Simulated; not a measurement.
Runs of the program on TaS2. It takes space group P-3m1 (No. 164, trigonal). Conventional cell: a = 3.350 Å, b = 3.350 Å, c = 5.860 Å, α = 90.00°, β = 90.00°, γ = 120.00°. Ta (site symmetry -3m) has 6 S at 2.43 Å as nearest neighbours. Around S (site symmetry 3m) lie 3 Ta at 2.43 Å.

| task | level | potentials or basis | spin | U | cell | k mesh | cutoff (eV) | smearing | driver | hubbard projectors | conventional | eos | double counting | mesh quality | gap on the mesh (eV) | pressure (GPa) | relaxed volume (Å³/atom) | largest force (eV/Å) |
| --- | --- | --- | --- | --- | --- | --- | --- | --- | --- | --- | --- | --- | --- | --- | --- | --- | --- | --- |
| atomic charges | LDA | JTH PAW | off | - | as given | 9 × 9 × 5 | 1290 | fermi-dirac 0.05 eV | chain | - | - | - | - | not flagged | none | 1.5 | - | 0.78 |
| relaxation of cell and atoms | r2SCAN+D4 | built-in PAW | off | - | relaxed | 7 × 7 × 4 | 500 | gaussian 0.1 eV | calculator | - | - | - | - | not flagged | - | 0.0 | 19.51 | 0.02 |
| atomic charges | PBE+D3(BJ)+U | NC | SOC, no magnetisation | Ta d U = 2 eV | atoms moved at random, drawn with an rms of 0.05 Å | 9 × 9 × 5 | 789 | methfessel-paxton 0.1 eV | chain | ortho-atomic | - | - | fll (the default) | not flagged | none | 8.0 | - | 2.09 |
| atomic charges | PBEsol | built-in PAW | SOC, no magnetisation | - | volume scaled by 0.92 | 9 × 9 × 5 | 420 | fermi-dirac 0.05 eV | chain | - | - | - | - | not flagged | none | (a) | - | (b) |
| band structure | RPBE+U | built-in PAW polarizable | off | Ta d U = 1 eV | as given | 9 × 9 × 5 | 420 | fermi-dirac 0.025 eV | - | ortho-atomic (the default) | - | - | fll (the default) | not flagged | none | 12.4 | - | 1.35 |
| relaxation of cell and atoms | LC-wPBE | built-in PAW | off | - | relaxed | 5 × 5 × 3 | 420 | fermi-dirac 0.05 eV | - | - | - | - | - | coarse | none | 0.0 | 21.10 | - |
| band structure | RPBE+U | built-in PAW polarizable | off | Ta d U = 1 eV | as given | 9 × 9 × 5 | 420 | fermi-dirac 0.025 eV | chain | ortho-atomic (the default) | - | - | fll (the default) | not flagged | none | 12.4 | - | 1.35 |

**Question.** Estimate the missing entries.

**Answer.** (a) 19.1; (b) 2.58.

Caveats: some runs use coarse meshes; U without spin polarisation on a metal has little footing (some runs); spin-orbit coupling is left out, which moves the levels of the heavy elements (some runs); this functional lacks dispersion, which binds the layers, so the pressure and a relaxed spacing across them are unreliable (some runs); the PAW data sets come from PBE, with cores solved anew for the run's functional, which leaves a small shift of forces and pressure (some runs); the PAW data sets were made with another functional, which shifts forces and pressure a little (some runs); pairwise dispersion overbinds metals, which lowers pressure and volume (some runs); forces of over 1 eV/Å show positions far from the minimum, so gaps and moduli don't describe the material at rest (some runs).

A k mesh can miss the band edges, and rows without SOC leave out spin-orbit coupling on Ta.

A gap of «none» marks a metal or a gap under the smearing width.

Time and hardware: 7 timed runs behind this (inputs of 3 atoms) needed 4.6 s to 3.3 min of wall time each (median 29 s), on 2 threads of Arm Neoverse V1 or Intel Xeon 6975P-C (Granite Rapids). Of these: RPBE+U band structure (2 runs), 4.6 to 5.7 s each; r2SCAN+D4 cell relaxation, 58 s; LC-wPBE cell relaxation, 2.1 min. This isn't a like-for-like benchmark. The hosts were shared with other jobs. The program was a development build.
